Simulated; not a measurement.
Computed with DFT PBE, scalar-relativistic, plane waves, PAW. Settings: cutoff 420 eV, Γ-centred meshes spaced at most about 0.3 Å⁻¹, and about 0.25 Å⁻¹ or finer for metals (2π included), Gaussian smearing. Spin is collinear in cells that carry moments; the others ran without spin or lost their moments.

These are static total energies at zero pressure.

Problem. Which of these relaxed structures of TiSiIr is the lowest in energy?
A. (no moments) Space group P-3m1 (No. 164), trigonal, a = 4.345 Å, c = 6.444 Å. Ti has 1 Ir at 2.44 Å, 3 Ir at 2.59 Å, 3 Si at 2.75 Å and 3 Ti at 3.08 Å; Si has 1 Si at 2.41 Å, 3 Ir at 2.55 Å and 3 Ti at 2.75 Å; Ir has 1 Ti at 2.44 Å, 3 Si at 2.55 Å and 3 Ti at 2.59 Å.
B. (no moments) Space group Pnma (No. 62), orthorhombic, a = 6.274 Å, b = 3.875 Å, c = 7.244 Å. Ti is surrounded by 5 Si at 2.70–2.73 Å, 6 Ir at 2.89–2.92 Å and 4 Ti at 3.26–3.30 Å; Si has 4 Ir at 2.39–2.46 Å and 5 Ti at 2.70–2.73 Å; around Ir lie 4 Si at 2.39–2.46 Å, 6 Ti at 2.89–2.92 Å and 2 Ir at 2.90 Å.
C. (parallel moments up to 0.3 μB) Space group P4/mmm (No. 123), tetragonal, a = 3.603 Å, c = 4.578 Å. Ti has 4 Ir at 2.55 Å; around Si lie 2 Ir at 2.29 Å; around Ir lie 2 Si at 2.29 Å and 4 Ti at 2.55 Å.

Solution. B. The next of these, A, lies 0.43 eV/atom higher. Counting Si atoms around Ir and Ti (those within 1.25 times the shortest such distance or 1.15 times the sum of covalent radii, 1.27 where that leaves under three; the shortest distance is added where it exceeds 1.18 times the sum of covalent radii): B has Ti 5, Ir 4; A has Ti 3, Ir 3; C has Ti 8 from 3.4 Å, Ir 2. A holds Si–Si pairs (shortest 2.41 Å) (bonds between like non-metal atoms; other contacts aren't counted). Origin: A and C, invented; B, reached from a Materials Project cell.

These runs have no spin–orbit coupling, which can matter for Ir. The magnetic state reached may not be the lowest. Cells relaxed within their symmetry can be saddle points. Some candidate types were left out of the draw beforehand, so a known form may be missing.
